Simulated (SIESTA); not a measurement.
Runs of SIESTA 5.4.2 on BiO. Symmetry: R3m, No. 160, trigonal system. Conventional cell: a = 4.000 Å, b = 4.000 Å, c = 9.367 Å, α = 90.00°, β = 90.00°, γ = 120.00°. Around Bi (site symmetry 3m) lie 4 O at 2.41 to 2.44 Å. O (site symmetry 3m) has 4 Bi at 2.41 to 2.44 Å as nearest neighbours. The cell comes from a database or a generator and needn't be the stable form of this composition.

```csv
task,level,potentials or basis,spin,cell,k mesh,displacement,polarization grid,broadening (eV),window to (eV),polarisation,grid cutoff,gap on the mesh (eV),pressure (GPa),largest force (eV/Å)
band structure,PBEsol,"PseudoDojo 0.4 standard (PBEsol files), DZP (energy shift 0.003 Ry; two zetas on semicore shells)",off,as given,8 × 8 × 8,-,-,-,-,-,800 Ry,none,-0.6,0.05
band structure,PBE,"PseudoDojo 0.4 standard (PBE files, fully relativistic), DZP (energy shift 0.003 Ry; two zetas on semicore shells)","non-collinear, zero start, SOC",as given,8 × 8 × 8,-,-,-,-,-,800 Ry,none,4.2,0.03
single point,vdW-DF-C09,"PseudoDojo 0.4 standard (PBE files), DZP (energy shift 0.003 Ry; two zetas on semicore shells)",off,as given,8 × 8 × 8,-,-,-,-,-,800 Ry,none,-0.3,0.03
single point,PBE,"PseudoDojo 0.4 standard (PBE files), DZP (energy shift 0.003 Ry; two zetas on semicore shells)",off,as given,8 × 8 × 8,-,-,-,-,-,800 Ry,none,2.7,0.02
single point,vdW-DF2,"PseudoDojo 0.4 standard (PBE files), DZP (energy shift 0.003 Ry; two zetas on semicore shells)",off,as given,8 × 8 × 8,-,-,-,-,-,800 Ry,none,(a),0.02
band structure,PBE,"PseudoDojo 0.4 standard (PBE files), DZP (energy shift 0.003 Ry; two zetas on semicore shells)",off,as given,8 × 8 × 8,-,-,-,-,-,800 Ry,none,2.7,0.02
optical spectrum,PBEsol,"PseudoDojo 0.4 standard (PBEsol files), DZP (energy shift 0.003 Ry; two zetas on semicore shells)",off,as given,8 × 8 × 8,-,-,0.1 eV,40 eV,polarized,800 Ry,none,-0.6,0.05
```

Alike in all rows: smearing fermi-dirac 0.05 eV; energy shift 0.003 Ry.

Q: Estimate the missing entries.

A: (a) 8.8.

Caveats: the basis of atomic orbitals isn't converged, which shifts pressures, moduli and gaps; spin-orbit coupling is left out, which moves the levels of the heavy elements (some runs); an odd number of electrons without spin polarisation forces a metal (some runs); a magnetic or distorted state may lie lower (some runs); the potentials were made for another functional, which shifts forces and pressure (some runs); the basis holds too few empty states to meet the f-sum rule, so the spectrum is short of weight at high energy (some runs); spectra need much finer meshes, so this one isn't converged (some runs).

A k mesh can miss the band edges, and rows without SOC leave out spin-orbit coupling on Bi.

A gap of «none» marks a metal or a gap under the smearing width.

Cost: 7 timed runs behind this (inputs of 2 atoms) needed 29 s to 2.4 min of wall time each (median 46 s), on one thread of various Intel Xeon processors. Of these: PBE single point, 29 s; PBEsol band structure, 33 s; vdW-DF-C09 single point, 46 s; vdW-DF2 single point, 52 s; PBE band structure, 55 s; PBE band structure with spin-orbit coupling, 2.4 min. Launch command of the longest: `siesta < BiO.fdf > BiO.out 2>&1`. Each time covers all that its run computed. The hosts were shared, so the times are rough.
